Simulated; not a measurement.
Level of theory: DFT PBEsol, scalar-relativistic, plane waves, PAW. Cutoff 420 eV, Γ-centred k meshes of 512 to 2744 points, fixed occupations in insulators, in metals Fermi–Dirac smearing of 0.15 eV (Gaussian, 0.2 eV, where magnetic), no spin polarisation. Values of metals depend on mesh and smearing. Spin–orbit coupling is left out. Each crystal stands at its own equilibrium volume, in the symmetry named.

Order these crystals by the bulk modulus (Hill), lowest first.
A. HfOs (Pm-3m, 2 atoms in the cell, 16.8 Å³/atom, Os next to 8 Hf)
B. GaNi (Pm-3m, 2 atoms in the cell, 11.9 Å³/atom, Ga next to 8 Ni)
C. LiC (Immm, 4 atoms in the cell, 11.4 Å³/atom, C next to 1 C)

## Answers

C (44 GPa), B (174 GPa), A (239 GPa).

Cost: 3 runs of about 6.2 core-minutes in all, on Arm Neoverse V1, Arm Neoverse V2 (shared hosts).